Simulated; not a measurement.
How much do the gradients of Al2O3 with Mn replacing Al depend on the method?

Cell: a supercell of Al2O3 (corundum type, R-3c) built from a measured structure from the Crystallography Open Database (COD), with the ions relaxed around the defect (PBE).

```cif
data_MnAl15O24
_symmetry_space_group_name_H-M 'R3:H'
_symmetry_Int_Tables_number 146
_cell_length_a 9.5210
_cell_length_b 9.5210
_cell_length_c 12.9956
_cell_angle_alpha 90.000
_cell_angle_beta 90.000
_cell_angle_gamma 120.000
loop_
_atom_site_label
_atom_site_type_symbol
_atom_site_symmetry_multiplicity
_atom_site_Wyckoff_symbol
_atom_site_fract_x
_atom_site_fract_y
_atom_site_fract_z
Mn Mn 3 a 0.0000 0.0000 0.3483
Al2 Al 9 b 0.1654 0.8339 0.6863
Al5 Al 3 a 0.0000 0.9999 0.1436
Al6 Al 9 b 0.1656 0.8300 0.4828
Al9 Al 3 a 0.0000 0.0000 0.6483
Al10 Al 9 b 0.8319 0.1695 0.3150
Al13 Al 3 a 0.0000 0.0000 0.8519
Al14 Al 9 b 0.8341 0.1664 0.5200
O17 O 9 b 0.8199 0.9869 0.5836
O18 O 9 b 0.3194 0.4868 0.5842
O19 O 9 b 0.1545 0.1517 0.2502
O20 O 9 b 0.3194 0.9869 0.5836
O29 O 9 b 0.1782 0.0113 0.4161
O30 O 9 b 0.6802 0.5150 0.4175
O31 O 9 b 0.8471 0.8464 0.7506
O32 O 9 b 0.6812 0.0153 0.4178
```

One atom of each set is listed; the run and its k-mesh use a cell of 40 atoms with edges of 7.00, 7.00, 7.00 Å.

First run. Computed with an electronic-structure code: DFT, PBE, plane waves and PAW, scalar-relativistic, collinear spin, 420 eV cutoff, Γ-centred 3×3×3 k-points, Fermi–Dirac smearing 0.01 eV, cell charge +1. Start moments as typed (μB): 3 on each Mn, none on the rest.

| site | V_zz (10²¹ V/m²) | η | m (μB) |
| --- | --- | --- | --- |
| Mn | 0.17 | 0.03 | 2.39 |
| Al2 | 0.56 | 0.59 | 0.00 |
| Al5 | 1.22 | 0.00 | 0.00 |
| Al6 | -0.56 | 0.85 | 0.00 |
| Al10 | 0.54 | 0.99 | 0.00 |
| Al14 | 1.20 | 0.50 | 0.00 |
| O17 | -3.71 | 0.56 | 0.00 |
| O18 | -3.71 | 0.51 | 0.00 |
| O19 | -4.95 | 0.99 | 0.00 |
| O20 | -4.07 | 0.57 | 0.00 |
| O29 | 5.86 | 0.74 | 0.04 |
| O30 | -3.91 | 0.46 | 0.00 |
| O31 | -3.85 | 0.55 | 0.00 |
| O32 | -3.62 | 0.47 | 0.00 |

Second run. The same atoms and settings, except that a Hubbard term is added (U = 3.9 eV on Mn d).

Q: What does the second run give?

A: 

```csv
site,V_zz,η,change of V_zz,m (μB)
Mn,0.26,0.02,+0.09,2.64
Al2,0.56,0.59,0.00,0.00
Al5,1.21,0.00,-0.01,0.00
Al6,-0.55,0.82,+0.01,0.00
Al10,0.55,0.98,+0.01,0.00
Al14,1.20,0.51,0.00,0.00
O17,-3.73,0.55,-0.02,0.00
O18,-3.70,0.51,+0.01,0.00
O19,5.25,0.97,–,-0.03
O20,-4.06,0.57,+0.01,0.00
O29,6.68,0.71,+0.82,-0.01
O30,-3.92,0.44,-0.01,0.00
O31,-3.84,0.56,+0.01,0.00
O32,-3.55,0.49,+0.07,0.00
```

The largest change of V_zz along a kept axis is on O29, from 5.86 to 6.68. In per cent, |V_zz| changes by -2 to +2 on Al, -2 to +14 on O (all sites that start above 0.5, bar those whose gradient vanishes or changes sign or whose main axis turns by over 40°). On O19 the largest principal value lies along another axis in the second run, so the two V_zz can't be compared directly. The table leaves out 2 of the 16 sites, with |V_zz| up to 0.54; their tensors move by 0.01 at most along any direction. The statements above cover all sites. The absolute magnetisation of the cell goes from 3.3 to 3.6 μB.

The defect repeats with the cell of 40 atoms, so it feels its images: sites between two images don't show the values beside a lone defect, and zeros or small values of η there can come from the images' arrangement. Al and O carry a gradient in the pure host already, so the values there aren't the defect's effect alone. A uniform background compensates the cell's charge.
For the first run: The centre was started off its lattice site, so that it could distort. The cell keeps the host's lattice, where the PBE pressure is 11 GPa (in a charged cell this depends on the convention for the mean potential).
For the second run: The cell keeps the host's lattice, where the PBE+U pressure is 11 GPa (in a charged cell this depends on the convention for the mean potential).

Run times: of two timed runs behind this (inputs of 40 atoms), the shorter took 72 s of wall time and the longer 3.2 min, on 4 threads of Arm Neoverse V2 or Intel Xeon Platinum 8375C (Ice Lake). Launch command: `dft run input.yaml --threads 4 --pin off --max-ram 8192MiB --backend cpu --events-out ev --progress --plain --runs-dir out`. The machines were shared with other jobs. The program was a development build.
